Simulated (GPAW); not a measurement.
The system is AlAs.

```xyz
4
Lattice="4.0024 0.0000 0.0000 -2.0012 3.4662 0.0000 0.0000 0.0000 6.5778" Properties=species:S:1:pos:R:3 pbc="T T T"
As    2.0012    1.1554    5.7577
As    0.0000    2.3108    2.4688
Al    2.0012    1.1554    3.2934
Al    0.0000    2.3108    0.0045
```

Measurements of this composition are mostly on another form, of space group No. 216.

```yaml
Program: GPAW 26.7.0
Task: single point
Functional: PBE
Potentials_or_basis: GPAW PAW data sets (gpaw-data 1.2.1)
Cutoff: 600 eV
Basis: pw
k_mesh: 8 × 8 × 4
Occupations: fermi-dirac, width 0.05 eV
Spin: no spin polarisation
```

On this cell: pressure 2.4 GPa; largest force 0.012 eV/Å; band gap on the k mesh 1.74 eV, indirect (least direct gap 1.78 eV).

The same run follows on a disturbed copy (atoms moved at random, drawn with an rms of 0.05 Å):

```xyz
4
Lattice="4.0024 0.0000 0.0000 -2.0012 3.4662 0.0000 0.0000 0.0000 6.5778" Properties=species:S:1:pos:R:3 pbc="T T T"
As    2.0092    1.1762    5.7079
As   -0.0297    2.3228    2.4725
Al    2.0032    1.1225    3.3374
Al    0.0033    2.2828    0.0026
```

Problem. What changes?

Solution. The energy moves by +15.7 meV/atom; pressure 2.6 GPa; largest force 0.984 eV/Å; band gap on the k mesh 1.64 eV, indirect (least direct gap 1.72 eV).

Forces on the atoms (eV/Å):
```
As  -0.043 -0.391  0.902
As   0.252 -0.410 -0.023
Al  -0.235  0.400 -0.858
Al   0.026  0.401 -0.021
```

Stress tensor (GPa, compression positive):
```
 1.79  0.45 -0.20
 0.45  1.74  0.91
-0.20  0.91  4.24
```

A k mesh can miss the band edges.

Timing: of two timed runs behind this (PBE single point; inputs of 4 atoms), the shorter took 36 s of wall time and the longer 2.2 min, on one thread of Arm Neoverse V1. The hosts were shared with other jobs.
